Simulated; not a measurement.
# AlAs with Mg replacing Al — gradients around a point defect

Defect: Mg replacing Al, cell charge -1, 54 atoms; a supercell of AlAs (zinc blende type, F-43m) built from a COD entry, with the ions relaxed around the defect (PBE).

Space group F-43m (No. 216); a = 16.9824 Å.

```
site  Wyckoff  site symmetry       x       y       z
  Mg       4a           -43m  0.0000  0.0000  0.0000
 Al2      48h            ..m  0.1665  0.9985  0.1665
 Al5      16e            .3m  0.3331  0.8331  0.1669
 Al9      16e            .3m  0.6665  0.6665  0.3335
Al15      24f           2.mm  0.5000  0.6672  0.5000
As28      16e            .3m  0.0857  0.9143  0.0857
As29      24g           2.mm  0.2500  0.9170  0.2500
As33      48h            ..m  0.5834  0.7505  0.4166
As41      16e            .3m  0.4166  0.5834  0.4166
As54       4c           -43m  0.7500  0.2500  0.7500
```

One atom of each set is listed; the run and its k-mesh use a cell of 54 atoms with edges of 12.01, 12.01, 12.01 Å.

Method: Kohn–Sham DFT, PBE, plane waves and PAW (field gradients read without the response of the frozen cores, which leaves them typically 4 to 6 % off), scalar-relativistic, 420 eV cutoff, Γ-centred 3×3×3 k-points, Fermi–Dirac smearing 0.01 eV, cell charge -1.

C_Q = eQV_zz/h, which is 24.18 MHz for Q = 1 b and V_zz = 10²¹ V/m²; η = (V_xx − V_yy)/V_zz.

Moments used: Q(25Mg) = 199.4 mb; Q(75As) = 311.0 mb; Q(27Al) = 146.6 mb.

(1) List the sites by distance from the defect with their parameters.

Answers

(1) The run is not spin-polarised.

| site | atoms alike | distance (Å) | to the next image (Å) | V_zz (10²¹ V/m²) | η | C_Q (MHz) |
| --- | --- | --- | --- | --- | --- | --- |
| Mg | 1 | 0.00 | 12.01 | 0.00 | – | 0 |
| As28 | 4 | 2.52 | 10.06 | -9.08 | 0.00 | -68.3 |
| Al2 | 12 | 4.00 | 8.01 | -0.62 | 0.75 | -2.21 |
| As33 | 12 | 4.69 | 8.38 | 0.37 | 0.62 | 2.76 |
| Al15 | 6 | 5.65 | 8.95 | 0.11 | 0.96 | 0.398 |
| As29 | 6 | 6.17 | 6.17 | -2.20 | 0.32 | -16.6 |
| Al9 | 4 | 6.93 | 6.93 | 0.11 | 0.00 | 0.374 |
| Al5 | 4 | 6.93 | 6.93 | 0.13 | 0.00 | 0.446 |
| As41 | 4 | 7.35 | 7.35 | -0.036 | 0.00 | -0.271 |
| As54 | 1 | 7.35 | 7.35 | 0.00 | – | 0 |

In the pure host every site is cubic and has no gradient, so all of these come from the defect and its images; values under about 0.05 can also be noise of the relaxation.

The impurity has 4 As at 2.52 Å.

The defect repeats with the cell of 54 atoms, so it feels its images. As29, Al9, Al5, As41 and As54 lie about as near to a second image as to the first, so V_zz and η there (zeros too) aren't those beside a lone defect. The relaxation keeps the site symmetry -43m of the start, so the impurity can't leave its site; a start off the site could end lower. A uniform background compensates the cell's charge. Where η is near 1 the sign of V_zz means little.

The relaxation (3 steps) took 80 s of wall time (4.5 min of CPU time) and 7.1 GiB at its peak, on 4 threads of Intel Xeon 6975P-C (Granite Rapids) (x86_64; 16 cores open to the job, memory cap 8.0 GiB, no GPU), a shared host with a load of 0.4 a core.
